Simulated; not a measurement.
Write the native input for the program that does the following.

```yaml
Task: single point
Functional: PBE
Potentials_or_basis: built-in PAW
Cutoff: "420 eV (not typed: the program's choice for these potentials)"
k_mesh: 7 × 7 × 7
Occupations: fermi-dirac, width 0.05 eV
Spin: no spin polarisation
```

Crystal: LaTe.

```
La Te
1.0
     0.00000    3.21800    3.21800
     3.21800    0.00000    3.21800
     3.21800    3.21800    0.00000
La Te
1 1
Direct
  0.00000 0.00000 0.00000
  0.50000 0.50000 0.50000
```

The input as run:

input.yaml

```yaml
crystal:
  lattice:
    - [0.0, 3.218, 3.218]
    - [3.218, 0.0, 3.218]
    - [3.218, 3.218, 0.0]
  atoms:
    - { symbol: La, position: [0.0, 0.0, 0.0] }
    - { symbol: Te, position: [0.5, 0.5, 0.5] }
hamiltonian:
  xc: pbe
  pseudopotentials: { kind: paw }
kpoints:
  mp_grid: { grid: [7, 7, 7] }
scf:
  occupations: { method: fermi_dirac, width: 0.05 }
output:
  forces: true
  stress: true
  eigenvalues: true
```

Potentials or basis: built-in PAW.

Launch:

```sh
$ dft run input.yaml --threads 1 --pin off --max-ram 2560MiB --backend cpu --events-out ev --progress --plain --runs-dir out
```

It gave:

```json
{
 "Pressure": "1.4 GPa",
 "Band gap on the k mesh": "none (metal or under the smearing width)"
}
```

Wall time 1.8 s on 1 thread of Arm Neoverse V1, on a shared host, peak memory 0.33 GiB.
